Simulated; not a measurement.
The cell is the one relaxed in the Materials Project (mp-11455), not relaxed further here; entries there can be hypothetical. The listed cell was then made from it by scaling, straining or moving an atom.

An input for HfPt: DFT, r2SCAN, PAW with the program's default frozen-core files, scalar-relativistic. The PAW files were made with PBE; their cores are remade for this functional.

Command: `dft run input.yaml --threads 1 --pin off --max-ram 2048MiB --backend cpu --events-out ev --progress --plain --runs-dir out` The run took about 5.7 s on 1 thread of a shared machine.

```yaml
crystal:
  lattice:
    - [3.2623825055, 0.0, 0.0]
    - [0.0, 3.2623825055, 0.0]
    - [0.0, 0.0, 3.2623825055]
  atoms:
    - { symbol: Hf, position: [0.0, 0.0, 0.0] }
    - { symbol: Pt, position: [0.5, 0.5, 0.5] }
kpoints:
  mp_grid: { grid: [11, 11, 11] }
scf:
  occupations: { method: fermi_dirac, width: 0.03 }
hamiltonian:
  xc: r2scan
  pseudopotentials: { kind: paw }
output:
  forces: true
  stress: true
  eigenvalues: true
  efg: { contact_densities: true }
```

The results part of the log:

```
SCF 1 converged in 8 iterations: F = -28271.818849 eV  dr2 = 3.38e-9
  greatest PAW one-centre occupation: 1.000 electrons in one spin orbital (limit 2), on the Pt atom at site 1 (counted from 0), in its partial waves of l = 0
SCF converged after 8 iterations
Free energy (F): -28271.818849 eV
Harris-Foulkes:  -28271.818849 eV  (|F-HF|=6.62e-10)
Internal energy: -28271.815755 eV  (E = F + TS)
E sigma→0 (E₀):  -28271.817302 eV
Entropy (-TS):   -0.003093 eV (-1.547 meV/atom)
Fermi energy:    23.603560 eV
--- Per-component energies (eV) ---
  E_band       = -53.189337
  E_kinetic    = 1065.665764
  E_local      = -6211.831173  (includes V_loc(G=0)·N_el)
  E_nonlocal   = -1047.706772
  E_hartree    = 2809.022857
  E_xc         = -536.242617
  E_vxc        = -635.489455  (∫ρ·V_xc dr)
  E_paw        = -16432.578561  (= ΣΔE_a)
  E_vpaw       = 1121.443558  (= ΣTr[D̂ρ^β])
  E_aug_tail   = 0.000150  (compensation charges beyond the density's cutoff)
  E_vtau       = 36.683227  (kinetic-family band-sum trace: ∫τ·v_τ [+ j·A + Jᵃ·Aᵃ] dr)
  E_ewald      = -7918.235431
  E_core_change = 0.090027  (= ΣΔE_core)
  E_smearing   = -0.003093  (= −TS)
  E_closure    = 0.000000  (closes the sum)
  Σ components = -28271.818849   (vs F -28271.818849, Δ=0.00e0)
--- Forces (eV/Å), atoms counted from 1 ---
  atom   1  Hf    -0.00000000     0.00000000     0.00000000
  atom   2  Pt     0.00000000    -0.00000000    -0.00000000
  max |Σ_I F_I| component: 2.08e-29 eV/Å
--- Stress (GPa, compression-positive) ---
       10.639555       0.000000      -0.000000
       -0.000000      10.639555       0.000000
        0.000000       0.000000      10.639555
  P = ⅓ Tr σ = 10.6396 GPa (106.396 kbar)
--- PAW observables at the nuclei: V_zz in 10²¹ V/m², potentials from the cell's mean, atoms counted from 1 ---
  atom   1  Hf V_zz =    +0.000000   η = 0.0000   by run symmetry: forbidden
            electrostatic potential = -14189.915169 V   contact ρ = 7525112.823283 e/Å³
  atom   2  Pt V_zz =    +0.000000   η = 0.0000   by run symmetry: forbidden
            electrostatic potential = -16126.466886 V   contact ρ = 12079457.687059 e/Å³
--- Band table (eV; the first three rows and the last of 56) ---
  k-point 0: bands = ["-77.5044", "-40.7904", "-31.1137", "-31.1137", "-31.1137", "-8.6521", "-8.6521", "-8.6521", "10.8135", "10.8135", "10.8135", "10.8239", "10.8239", "10.8239", "10.8373", "13.6380", "17.1723", "17.1723", "19.9621", "19.9621", "19.9621", "24.8782", "24.8782", "28.6735", "28.6735", "28.6735", "30.9124"]
  k-point 1: bands = ["-77.5043", "-40.7894", "-31.1168", "-31.1133", "-31.1133", "-8.6823", "-8.6507", "-8.6507", "10.8113", "10.8143", "10.8143", "10.8206", "10.8243", "10.8243", "10.8358", "13.8234", "17.2478", "17.2934", "19.9374", "19.9374", "20.0019", "24.6952", "24.9209", "27.8588", "27.8588", "28.5697", "30.2394"]
  k-point 2: bands = ["-77.5041", "-40.7866", "-31.1253", "-31.1124", "-31.1124", "-8.7626", "-8.6472", "-8.6472", "10.8056", "10.8120", "10.8151", "10.8151", "10.8271", "10.8271", "10.8318", "14.3614", "17.4649", "17.6204", "19.8753", "19.8753", "20.1119", "24.2016", "24.9045", "26.6510", "26.6510", "28.2925", "29.0204"]
  k-point 55: bands = ["-77.5012", "-40.7472", "-31.1489", "-31.1488", "-31.1488", "-8.9290", "-8.9290", "-8.9277", "10.8058", "10.8101", "10.8101", "10.8102", "10.8383", "10.8383", "10.8387", "18.5063", "18.6260", "18.6260", "20.6050", "20.6050", "20.6296", "21.8857", "21.8857", "26.5784", "29.1724", "29.1724", "31.7164"]
```
